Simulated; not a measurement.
**NaHF2: computed DOS**

```
Na H F
1.0
     1.72845    0.99792    4.63887
    -1.72845    0.99792    4.63887
     0.00000   -1.99584    4.63887
Na H F
1 1 2
Cartesian
  0.0000 0.0000 0.0000
  0.0000 0.0000 6.9583
  0.0000 0.0000 5.7058
  0.0000 0.0000 8.2108
```

The geometry is COD entry 1010284, unchecked; take it as a test cell. It is an old determination, and later ones may differ.

Computed with DFT, PBE, all-electron LAPW, scalar-relativistic.

Sampling and basis: a Γ-centred 8×8×8 k mesh, Fermi–Dirac smearing of 0.03 eV, basis error target 0.5 meV/atom, no spin polarisation.

Problem. Which of the resolved shells contributes most in the top eV of the valence band?

Solution. F 2p, with 99 % of all states there; Na 3s follows with 0 %.

Problem. Tabulate the density of states.

Solution. States per eV and cell, averaged over 0.4 eV, from -4.6 to 0.0 eV, with energies (bin centres) from the valence-band top; empty bins are left out. The partial columns, the largest 3 alone, are projections on Löwdin-orthogonalised atomic shells (those that the program's projection atoms carry: the occupied ones and, for some elements, an empty d or f shell; other empty shells have no column), summed over atoms of an element. Weights on diffuse s and p shells depend on that basis and aren't pure angular character.
```json
{"E (eV)": "-4.5", "total": "0.02", "F 2p": "0.02", "H 1s": "0.00", "Na 3s": "0.00"}
{"E (eV)": "-4.1", "total": "2.62", "F 2p": "2.00", "H 1s": "0.48", "Na 3s": "0.02"}
{"E (eV)": "-3.7", "total": "2.35", "F 2p": "1.79", "H 1s": "0.42", "Na 3s": "0.01"}
{"E (eV)": "-1.3", "total": "3.79", "F 2p": "3.60", "H 1s": "0.00", "Na 3s": "0.15"}
{"E (eV)": "-0.9", "total": "4.99", "F 2p": "4.87", "H 1s": "0.01", "Na 3s": "0.07"}
{"E (eV)": "-0.5", "total": "9.85", "F 2p": "9.75", "H 1s": "0.00", "Na 3s": "0.02"}
{"E (eV)": "-0.1", "total": "6.37", "F 2p": "6.33", "H 1s": "0.00", "Na 3s": "0.01"}
```

Time and hardware: the run behind this (4 atoms in its input) took 50 s of wall time on one thread (processor not recorded). The program was a development build.
